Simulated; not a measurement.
# ZnGaNO: the band gap up the ladder of functionals

One table from this session's results is given with a row withheld; the runs are named, their logs left out.

The runs shown are made with an electronic-structure code. PAW datasets, plane waves. Computed at 0 K without zero-point motion; spin polarisation is off.

**The cell**

The cell was relaxed beforehand with r2SCAN.

It is orthorhombic, Pmc2_1 (No. 26); conventional cell a = 3.227 Å, b = 5.541 Å, c = 5.230 Å, 11.69 Å³ an atom. Around Zn lie 2 N at 1.96 Å and 2 O at 2.04–2.09 Å; around Ga lie 2 N at 1.89 Å and 2 O at 1.96 Å; around N lie 2 Ga at 1.89 Å and 2 Zn at 1.96 Å; around O lie 2 Ga at 1.96 Å and 2 Zn at 2.04–2.09 Å.

Coordinates:

```
CELL_PARAMETERS angstrom
3.22694 0.00000 0.00000
0.00000 5.54077 0.00000
0.00000 0.00000 5.22962
ATOMIC_POSITIONS crystal
Zn 0.50000 0.17494 0.49053
Zn 0.50000 0.82506 0.99053
Ga 0.00000 0.34821 0.00673
Ga 0.00000 0.65179 0.50673
N 0.00000 0.33677 0.36722
N 0.00000 0.66323 0.86722
O 0.50000 0.18047 0.88952
O 0.50000 0.81953 0.38952
```

Set-up of the first run:

Input file input.yaml:

```yaml
crystal:
  lattice:
    - [3.2269419313, 0.0, 0.0]
    - [0.0, 5.5407662012, 0.0]
    - [0.0, 0.0, 5.229624341]
  atoms:
    - { symbol: Zn, position: [0.5, 0.1749431101, 0.4905283905] }
    - { symbol: Zn, position: [0.5, 0.8250568899, 0.9905283905] }
    - { symbol: Ga, position: [0.0, 0.3482126645, 0.0067260439] }
    - { symbol: Ga, position: [0.0, 0.6517873355, 0.5067260439] }
    - { symbol: "N", position: [0.0, 0.3367708331, 0.3672230862] }
    - { symbol: "N", position: [0.0, 0.6632291669, 0.8672230862] }
    - { symbol: O, position: [0.5, 0.1804696361, 0.8895184794] }
    - { symbol: O, position: [0.5, 0.8195303639, 0.3895184794] }
kpoints:
  mp_grid: { grid: [8, 6, 6] }
  band_path:
    path:
      - [[0.0, 0.0, 0.0], [0.5, 2.518656964998e-18, 1.719229855383e-34], [0.5, 0.5, 3.175949938573e-35], [8.411373551298e-35, 0.5, -1.401634861526e-34], [0.0, 0.0, 0.0], [-6.621431156329e-51, -3.330591109828e-51, 0.5], [0.5, 2.518656964998e-18, 0.5], [0.5, 0.5, 0.5], [6.73906062478e-35, 0.5, 0.5], [-6.621431156329e-51, -3.330591109828e-51, 0.5]]
      - [[0.5, 2.518656964998e-18, 1.719229855383e-34], [0.5, 2.518656964998e-18, 0.5]]
      - [[8.411373551298e-35, 0.5, -1.401634861526e-34], [6.73906062478e-35, 0.5, 0.5]]
      - [[0.5, 0.5, 3.175949938573e-35], [0.5, 0.5, 0.5]]
    npoints: 10
hamiltonian:
  xc: pbe
scf:
  occupations: { method: fermi_dirac, width: 0.02 }
  n_extra_bands: 6
output:
  forces: true
  stress: true
  eigenvalues: true
```

Run with:

```
$ dft run input.yaml --threads 4 --pin off --max-ram 5529MiB --backend cpu --events-out ev --progress --plain --runs-dir out
```

Steps of the session up to this table: PBE band path; r2SCAN; HSE06 at the same geometry; Single point with PBE+SOC; PBE0 at the same geometry.

One of the session's tables, all rows but one given; the rest of the session is left out.

| level | gap (eV) |
| --- | --- |
| PBE | 0.45 |
| r2SCAN | 0.80 |
| HSE06 | 1.80 |
| PBE+SOC | 0.44 |
| PBE0 | ? |

Estimate the missing values for PBE0.

As computed: gap (eV): 2.50. In the column «gap (eV)» it is the highest.

Meshes: PBE 8×6×6, r2SCAN 8×6×6, HSE06 4×4×4, PBE+SOC 8×6×6, PBE0 4×4×4

In words: PBE+SOC gives the least gap, 0.44 eV, and PBE0 the largest, 2.50 eV. Against HSE06, PBE is short by 1.35 eV, at 25 % of it, and r2SCAN 44 %. PBE0 lies 0.70 eV above HSE06, which differs from it by screening the long-range exchange.

To keep in mind: Warnings in the runs' records: stress exchange threshold loose, stress scf threshold loose.

Cost: 5 timed runs behind this (inputs of 8 atoms) took 26 s to 5.3 min of wall time each (median 2.2 min), on 4 threads of Intel Xeon at 2.5 GHz (Skylake/Cascade Lake). For example: PBE band structure, 26 s; r2SCAN single point, 40 s; HSE06 single point, 5 min; PBE0 single point, 5.3 min. The times give a sense of scale, and aren't a controlled comparison. The hosts were shared, and the program was a development build.
